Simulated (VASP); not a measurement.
Runs of VASP 6.6.1 on MgTe. All rows change the cell; the cell of one of them follows. The structure is monoclinic, space group Cm (No. 8). The conventional cell has a = 7.864 Å, b = 4.540 Å, c = 7.395 Å, α = 90.00°, β = 90.00°, γ = 90.00°. Around Mg (site symmetry m) lie 4 Te at 2.74 to 2.83 Å. Around Mg (site symmetry m) lie 4 Te at 2.74 to 2.79 Å. Te (site symmetry m) has 4 Mg at 2.74 to 2.79 Å as nearest neighbours. Te (site symmetry m) is surrounded by 4 Mg at 2.74 to 2.83 Å. 

| cell | gap on the mesh (eV) | pressure (GPa) | largest force (eV/Å) |
| --- | --- | --- | --- |
| one atom moved | 2.41 | 0.5 | 0.28 |
| all atoms moved at random, cell strained at random | 1.98 | (b) | 0.19 |
| strained and moved within the space group | (a) | -2.0 | 0.27 |
| strained and moved within a subgroup | 2.41 | 2.3 | 0.48 |

Alike in all rows: task single point; level PBEsol; potentials or basis VASP PAW PBE potentials, release 64 (Mg, Te); no spin polarisation; k mesh 9 × 9 × 4; cutoff (eV) 520; smearing gaussian 0.02 eV.

Estimate the missing entries.

(a) 1.75; (b) -2.3.

Caveats: the PAW data sets were made with another functional, which shifts forces and pressure a little; spin-orbit coupling is left out, which moves the levels of the heavy elements; an odd mesh through Γ misses points on the zone boundary, where band edges often lie (some runs).

A k mesh can miss the band edges, and the runs leave out spin-orbit coupling on Te.

Time and hardware: 4 timed runs behind this (PBEsol single point; inputs of 4 atoms) needed 37 s to 2.6 min of wall time each, on one MPI rank of Intel Xeon 6975P-C (Granite Rapids). Launch command: `mpirun -np 1 vasp_std > vasp.out`. The hosts were shared, so the times are rough.
